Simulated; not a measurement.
# SiC: Fermi surface or band edges

Is SiC a metal, and what do its states look like over the zone? Levels and slopes are computed on a dense mesh; the geometry is as given.

Computed with an electronic-structure code (DFT PBE, scalar-relativistic, plane waves, PAW; levels and slopes on a dense k mesh at the converged density, unless a step's input says otherwise).

### 1 Starting point

It takes space group P6_3mc (No. 186, hexagonal). Conventional cell: a = 3.076 Å, b = 3.076 Å, c = 5.048 Å, α = 90.00°, β = 90.00°, γ = 120.00°. Around Si (site symmetry 3m) lie 4 C at 1.87 to 1.94 Å. Around C (site symmetry 3m) lie 4 Si at 1.87 to 1.94 Å.

Coordinates:

```
CELL_PARAMETERS angstrom
3.07600 0.00000 0.00000
-1.53800 2.66389 0.00000
0.00000 0.00000 5.04800
ATOMIC_POSITIONS crystal
Si 0.33333 0.66667 0.00000
Si 0.66667 0.33333 0.50000
C 0.33333 0.66667 0.38500
C 0.66667 0.33333 0.88500
```

The structure comes from the Crystallography Open Database and is not relaxed.

### 2 The run

The input, input.yaml:

```yaml
crystal:
  lattice:
    - [3.076, 0.0, 0.0]
    - [-1.538, 2.66389414, 0.0]
    - [0.0, 0.0, 5.048]
  atoms:
    - { symbol: Si, position: [0.33333333, 0.66666667, 0.0] }
    - { symbol: Si, position: [0.66666667, 0.33333333, 0.5] }
    - { symbol: C, position: [0.33333333, 0.66666667, 0.385] }
    - { symbol: C, position: [0.66666667, 0.33333333, 0.885] }
basis:
  ecutwfc: 420
kpoints:
  mp_grid: { grid: [18, 18, 8] }
hamiltonian:
  xc: pbe
scf:
  occupations: { method: gaussian, width: 0.05 }
output:
  forces: true
  eigenvalues: true
  eigenstates:
    nscf_kmesh: { grid: [36, 36, 16] }
    top_band: c6
    de_dk: true
    localisation: true
  stress: true
checkpoint:
  write: ck
  compress: false
  write_wavefunctions: false
  write_every: 100000
```

On the command line:

```sh
> dft run input.yaml --threads 2 --pin off --max-ram 5120MiB --backend cpu --events-out ev --progress --plain --runs-dir out
```

What does the calculation give? Wanted: gap; valence top; conduction bottom.

As calculated:

| quantity | value |
| --- | --- |
| gap | 2.33 eV, indirect |
| valence top | one maximum at Γ, principal masses 0.19, 1.79 and 1.79 mₑ |
| conduction bottom | two equivalent minima at K, principal masses 0.28, 0.43 and 0.43 mₑ |

The gap is indirect, 2.33 eV at this level of theory. Measured gap of SiC: 3.26 eV (quoted in “Silicon carbide diodes for neutron detection”, 2020, arxiv:2009.14696). This calculation gives 2.33 eV (-0.93 eV). 3 values of this kind are on record in papers (3.02 to 3.33 eV); this one was drawn at random among those near their median. The measured c of this compound is far from this cell's, so the row may belong to another stacking. The geometry is not relaxed, and temperature is missing.

These are semilocal Kohn-Sham gaps, which aren't the measured quantity. Such gaps usually fall short of the measured ones.

**Sources of the measured values.**

The hexagonal space group P6₃mc covers several stackings of SiC, so each value below belongs to the polytype named.

For 6H at 292 K, polarised infrared reflectance puts the E1(TO) mode at 797.5 cm⁻¹ and the LO mode for E ⊥ c at a wavelength of 10.26 µm [2]. The TO value is a one-oscillator fit to a gray crystal, with reflectance scaled to a 97% maximum; the colour is linked to impurities that should not affect the main band [2].

For E ∥ c, A1(TO) is fitted at 787.8 cm⁻¹; its position is hard to constrain but clearly below that for E ⊥ c [2]. The corresponding A1(LO) is 966.9 cm⁻¹ with one oscillator and 968.9 cm⁻¹ with four [2]. Compiled 6H dielectric constants along c are 10.03 (static) and 6.70 (high-frequency) [3]. Their ratio, about 1.5, matches the squared LO/TO frequency ratio; this is a consistency check rather than independent support, since static constants of SiC are commonly derived from phonon frequencies by this very relation.

The four-oscillator fit adds weak features at 836.0 (broad), 883.7 and 888.5 cm⁻¹; the source suggests that impurities are connected with the strength of the folded modes [2]. A synthetic moissanite gem shows a further weak mode at 970.0 cm⁻¹ for E ⊥ c, which the source finds consistent with zone folding [2].

Hard X-ray photoemission from n-type 4H wafers, through about 10 nm of annealed SiO₂ on the Si face, gives C 1s at 282.7 eV, alike for four annealing atmospheres [6]. For the N₂-annealed sample, Si 1s lies at 1840.5 ± 0.1 eV, and Si 2s at 151.8 and 151.9 ± 0.1 eV with 6 and 4 keV photons [6]. These energies depend on the Fermi level, so splittings compare better with theory than absolute positions.

Compiled 6H bond lengths are 1.886 Å (three bonds) and 1.894 Å (along the stacking axis) [7]. Compiled cyclotron-resonance masses for 6H are 0.66 ± 0.02 (perpendicular) and 1.85 ± 0.03 m₀ (parallel) for holes, and 0.48 ± 0.02 m₀ for electrons (perpendicular) [8].

The compiled 6H indirect gap, 3.02 eV, is labelled room temperature [4] but matches the known low-temperature excitonic gap. Zero-point motion and exciton binding both place such an edge below a static quasiparticle gap.

Raman lines of a natural 6H grain from siliceous breccia include A1(LO) at 963.0 ± 0.3 cm⁻¹, below both infrared results, and E2(TO) at 762.0 and 783.0 ± 0.3 cm⁻¹ [1]. The E2 lines are unusual, lying some 5 cm⁻¹ below their customary positions.

Several compiled values are doubtful. The 4H c axis of 10.053 Å [3] is roughly 0.3% short. The 6H expansion along a, 4.3 × 10⁻⁶ /K [5], is too high for room temperature, where about 3 × 10⁻⁶ /K is usual. The 4H exciton binding energy of 35 meV [9] compares with a usual 20 meV. The 6H "optical phonon energy" of 0.104 eV [10] falls between the zone-centre TO and LO energies and represents neither.

Sources

[1] "Insight into the structural, elastic and electronic properties of a new orthorhombic 6O-SiC polytype" (2020, doi:10.1038/s41598-020-64415-4)
[2] "Optical properties of silicon carbide for astrophysical applications I. New laboratory infrared reflectance spectra and optical constants" (2008, arXiv:0803.1210)
[3] a printed reference work, on basic parameters of silicon carbide polytypes
[4] a printed reference work, on semiconductor band gaps, excitons and lattice parameters
[5] a printed reference work, on material properties of III-nitride semiconductors and SiC
[6] "Effects of nitridation on SiC/SiO$_2$ structures studied by hard X-ray photoelectron spectroscopy" (2019, arXiv:1912.06592)
[7] a printed reference work, on structural, mechanical and thermal properties of silicon carbide polytypes
[8] a printed reference work, on effective masses and transport in group IV semiconductors
[9] a printed reference work, on zinc oxide ultraviolet photodetectors and wide-gap semiconductors
[10] a printed reference work, on MESFET devices and semiconductor material properties

“Silicon carbide diodes for neutron detection”, 2020, arxiv:2009.14696 quotes, for a bulk crystal of SiC: band gap 3.26 eV.

Run time: the run behind this (4 atoms in its input) needed 9.9 s of wall time on 2 threads of AMD EPYC 9R45 (Zen 5), with a peak memory of 0.64 GiB. The host was shared with other jobs. The program was a development build.
